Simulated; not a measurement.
Runs of the program on SiC (Moissanite 3C). Symmetry: F-43m, No. 216, cubic system. Conventional cell: a = 4.358 Å, b = 4.358 Å, c = 4.358 Å, α = 90.00°, β = 90.00°, γ = 90.00°. Si (site symmetry -43m) has 4 C at 1.89 Å as nearest neighbours. C (site symmetry -43m) is surrounded by 4 Si at 1.89 Å.

| task | level | k mesh | cutoff (eV) | points for each segment of the path | mesh quality | gap on the mesh (eV) | pressure (GPa) | V0 of scaled cells (Å³/atom) | B0 (GPa) |
| --- | --- | --- | --- | --- | --- | --- | --- | --- | --- |
| band structure | r2SCANh | 6 × 6 × 6 | 500 | 4 | not flagged | 2.29 | -1.5 | - | - |
| band structure | HF | 6 × 6 × 6 | 420 | 4 | not flagged | 8.68 | (a) | - | - |
| equation of state | HF | 5 × 5 × 5 | 420 | - | coarse | - | - | 10.41 | (b) |
| equation of state | r2SCANh | 5 × 5 × 5 | 500 | - | coarse | - | - | (c) | 233 |

Alike in all rows: potentials or basis built-in PAW; no spin polarisation; cell as given; smearing fermi-dirac 0.05 eV.

**Question.** Estimate the missing entries.

**Answer.** (a) 1.5; (b) 245; (c) 10.28.

Caveats: some runs use coarse meshes; the PAW data sets come from PBE, with cores solved anew for the run's functional, which leaves a small shift of forces and pressure (some runs); the thresholds are loose for stress (some runs); the potentials were made for another functional, which shifts forces and pressure (some runs); the PAW data sets were made with another functional, which shifts forces and pressure a little (some runs).

Wall-clock times with 2 atoms in the input: HF equation of state, 31 s; r2SCANh equation of state, 41 s; HF band structure, 51 s; r2SCANh band structure, 76 s. They ran on 2 threads of AMD EPYC 7B13 (Zen 3) or Intel Xeon at 2.8 GHz (Skylake/Cascade Lake). Each time covers all that its run computed. The hosts were shared, so the times are rough. The program was a development build.
